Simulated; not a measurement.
## A series in volume scale on GdS

All results are calculated. Periodic Kohn-Sham DFT of a crystal at fixed atoms, scaled to volume_scale times the given cell; pressure positive in compression, energy less spherical unpolarised free atoms, largest_vzz the field gradient of largest size among the nuclei.

The cell before it is scaled or strained (space group Fm-3m, No. 225):
```
cell vectors (Å)
   0.0000     2.7956     2.7956
   2.7956     0.0000     2.7956
   2.7956     2.7956     0.0000
atoms (fractions of the cell vectors)
Gd  0.00000  0.00000  0.00000
S   0.50000  0.50000  0.50000
```

Settings of every row: method frozen-core PAW; functional PBEsol; relativity scalar; k mesh 10x10x10; filling fermi-dirac; smearing width 0.05 eV; wave cutoff 420 eV; paw set soft_2.

Atom:
```csv
element,start moment (bohr magneton)
Gd,7
S,0
```

Limits: PAW files made with PBE; no spin-orbit coupling on heavy atoms; open f shell, the state may not be the lowest; the cell comes from a prototype or a list of computed structures and needn't be the stable phase; with one magnetic atom in the cell only parallel moments are possible.

```csv
row,volume scale,V (Å³/atom),pressure (GPa)
1,0.95,20.756,1.434
2,0.975,21.302,?
3,1,21.849,-3.12
4,1.025,22.395,-4.951
5,1.05,22.941,-6.533
```

Cell moment is 6.76 bohr magneton in every row.

Question: what pressure should row 2 give?

Worked fit of pressure. Take u = (V_r/V)^(2/3) − 1 with V_r = 22.122 Å³ an atom, which is twice the finite (Eulerian) strain; such expansions in the strain, on which the Birch-Murnaghan equation of state is built, carry the rest volume and the bulk modulus. The shown rows have u = 0.04341, 0.00831, -0.00814, -0.02394. Least squares give pressure = −4.0691 + 111.382 × u + 354.42 × u² GPa; a straight line predicts inner rows, each left out in turn, worse (root mean square 0.25 against 0.0026 GPa). The rows lie off it by 0.000, -0.001, 0.001, -0.001. The withheld row has u = 0.0255, so the fit gives −4.0691 + 111.382 × (0.0255) + 354.42 × (0.0255)² = -0.998 GPa.

The calculation gave -1.006 GPa. The fit lies 0.008 GPa (0.1 % of the column's range) above it; its largest miss of a shown row is 0.001 GPa.

Time and hardware: 5 timed runs behind this (inputs of 2 atoms) needed 8.1 to 20 s of wall time each (median 10 s), on one thread (processor not recorded). The program was a development build.
